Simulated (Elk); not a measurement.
Density of states of BAs

```
B As
1.0
     0.00000    2.40963    2.40963
     2.40963    0.00000    2.40963
     2.40963    2.40963    0.00000
B As
1 1
Direct
  0.75000 0.75000 0.75000
  0.00000 0.00000 0.00000
```

Structure from Materials Project entry mp-10044 (possibly hypothetical), not relaxed further.

Method: DFT, PBE, all-electron APW+lo, Dirac cores, scalar-relativistic bands in Elk 11.2.3 with local patches.

Settings: a Γ-centred 9×9×9 k mesh, Fermi–Dirac smearing of 0.0272 eV, R·Kmax = 8 on the mean sphere radius, lmax = 10, no spin polarisation; no run of a second program bears this one out, and levels, gaps and moments can depend on Elk's basis and start.

States per eV and cell, averaged over 0.6 eV, from -12.5 to 6.9 eV, with energies (bin centres) from the valence-band top; empty bins are left out. The partial columns, the largest 4 alone, are parts inside the muffin-tin spheres by angular momentum, or the part between the spheres (interstitial), summed over atoms of an element.

```
E (eV)  total  interstitial  As p   B p  As s
 -12.4   0.78          0.33  0.01  0.02  0.36
 -11.8   0.82          0.33  0.01  0.03  0.41
 -11.2   0.51          0.19  0.00  0.02  0.27
  -8.3   0.36          0.20  0.07  0.01  0.01
  -7.7   1.24          0.67  0.23  0.04  0.06
  -7.1   0.56          0.29  0.11  0.03  0.04
  -6.6   0.35          0.18  0.07  0.02  0.03
  -6.0   0.27          0.14  0.05  0.02  0.03
  -5.4   0.76          0.43  0.18  0.09  0.03
  -4.8   0.83          0.46  0.20  0.11  0.02
  -4.3   1.01          0.54  0.25  0.15  0.02
  -3.7   1.20          0.63  0.32  0.19  0.02
  -3.1   1.14          0.58  0.31  0.20  0.01
  -2.5   1.07          0.52  0.30  0.20  0.01
  -1.9   0.87          0.41  0.25  0.17  0.01
  -1.4   0.46          0.21  0.13  0.10  0.00
  -0.8   0.21          0.09  0.06  0.05  0.00
  -0.2   0.04          0.02  0.01  0.01  0.00
   1.5   0.11          0.07  0.01  0.01  0.01
   2.1   0.37          0.24  0.02  0.04  0.02
   2.7   0.83          0.50  0.06  0.10  0.06
   3.3   1.72          0.98  0.10  0.23  0.17
   3.8   0.85          0.49  0.06  0.13  0.06
   4.4   0.91          0.50  0.14  0.12  0.04
   5.0   1.54          0.84  0.25  0.20  0.06
   5.6   1.20          0.65  0.18  0.19  0.04
   6.2   0.93          0.49  0.14  0.16  0.03
   6.7   1.13          0.58  0.19  0.20  0.04
```

The Elk run behind this (2 atoms in its input) needed 75 s of wall time on one thread (processor not recorded). The command was `OMP_NUM_THREADS=1 elk`.
